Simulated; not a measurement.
Runs of the program on ZnPt. It takes space group P4/mmm (No. 123, tetragonal). The conventional cell has a = 2.864 Å, b = 2.864 Å, c = 3.510 Å, α = 90.00°, β = 90.00°, γ = 90.00°. Around Pt (site symmetry 4/mmm) lie 8 Zn at 2.68 Å and 4 Pt at 2.86 Å. Zn (site symmetry 4/mmm) has 8 Pt at 2.68 Å and 4 Zn at 2.86 Å as nearest neighbours.

| level | U | cell | gap on the mesh (eV) | pressure (GPa) | relaxed volume (Å³/atom) |
| --- | --- | --- | --- | --- | --- |
| LDA+U | Pt d U = 6 eV | relaxed | none | 0.0 | 13.56 |
| PBEsol | - | relaxed | - | 0.0 | 13.95 |
| LDA+U | Pt d U = 8 eV | relaxed | none | 0.0 | (a) |
| PBEsol | - | relaxed to 10 GPa | - | 10.0 | - |
| PBEsol | - | relaxed to 2 GPa | - | 2.0 | - |
| LDA+U | Pt d U = 2 eV | relaxed | none | 0.0 | 13.56 |
| LDA+U | Pt d U = 4 eV | relaxed | none | 0.0 | 13.56 |
| PBEsol | - | relaxed to 30 GPa | - | 30.0 | - |

Alike in all rows: task relaxation of cell and atoms; potentials or basis all-electron LAPW, scalar-relativistic; no spin polarisation; k mesh 9 × 9 × 8; smearing fermi-dirac 0.05 eV; basis error allowed 0.001 eV/atom.

Q: Estimate the missing entries.

A: (a) 13.59.

Caveats: U is the effective U less J, on atomic orbitals that reach past the spheres (some runs); U without spin polarisation on a metal has little footing (some runs); the U is typed as a test and isn't derived for this compound (some runs).

A k mesh can miss the band edges, and the runs leave out spin-orbit coupling on Pt.

A gap of «none» marks a metal or a gap under the smearing width.

Wall times with 2 atoms in the input: PBEsol cell relaxation (4 runs), 83 to 90 s each; LDA+U cell relaxation (4 runs), 2 to 2.3 min each. They ran on one thread of Arm Neoverse V2. Launch command: `dft run input.yaml --threads 1 --pin off --max-ram 3072MiB --backend cpu --events-out ev --progress --plain --runs-dir out`. Each time covers all that its run computed. The hosts were shared, so the times are rough. The program was a development build.
